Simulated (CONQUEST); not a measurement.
Runs of CONQUEST 1.3 on AlN. The structure is cubic, space group F-43m (No. 216). The conventional cell has a = 4.368 Å, b = 4.368 Å, c = 4.368 Å, α = 90.00°, β = 90.00°, γ = 90.00°. Around Al (site symmetry -43m) lie 4 N at 1.89 Å. N (site symmetry -43m) has 4 Al at 1.89 Å as nearest neighbours. Measurements of this composition are mostly on another form, of space group No. 186.

```csv
potentials or basis,cell,k mesh,gap on the mesh (eV),pressure (GPa),largest force (eV/Å)
"PseudoDojo NC PBE, DZP, grid cutoff 150 Ha","atoms moved at random, drawn with an rms of 0.05 Å",9 × 9 × 6,3.11,7.5,0.78
"PseudoDojo NC PBE, DZP, grid cutoff 150 Ha",as given,9 × 9 × 6,3.26,(a),-
"PseudoDojo NC PBE, SZP, grid cutoff 150 Ha","atoms moved at random, drawn with an rms of 0.05 Å",9 × 9 × 6,3.15,10.3,0.85
"PseudoDojo NC PBE, SZ, grid cutoff 150 Ha","atoms moved at random, drawn with an rms of 0.05 Å",9 × 9 × 6,3.80,22.7,0.97
"PseudoDojo NC PBE, SZP, grid cutoff 150 Ha",as given,9 × 9 × 6,3.32,9.7,-
"PseudoDojo NC PBE, SZP, grid cutoff 150 Ha",as given,7 × 7 × 5,3.32,9.7,-
"PseudoDojo NC PBE, SZP, grid cutoff 150 Ha",as given,11 × 11 × 8,3.32,9.7,-
"PseudoDojo NC PBE, SZP, grid cutoff 150 Ha",as given,5 × 5 × 4,3.32,9.7,-
```

Alike in all rows: task single point; level PBE; no spin polarisation; smearing fermi-dirac 0.05 eV.

**Question.** Fill in the values left out.

**Answer.** (a) 7.1.

Caveats: the basis of atomic orbitals isn't converged, which shifts pressures, moduli and gaps; an odd mesh through Γ misses points on the zone boundary, where band edges often lie (some runs); the atomic basis is small (some runs); the run breaks the cell's symmetry a little (some runs); the box holds several primitive cells, so bands are folded and the points are those of the box's own zone (some runs).

Run times: 8 timed runs behind this (PBE single point) needed 14 s to 1.8 min of wall time each (median 48 s), on one thread of AMD EPYC 9R45 (Zen 5) or Intel Xeon Platinum 8488C (Sapphire Rapids). Launch command: `Conquest`. The hosts were shared with other jobs, which can slow a run.
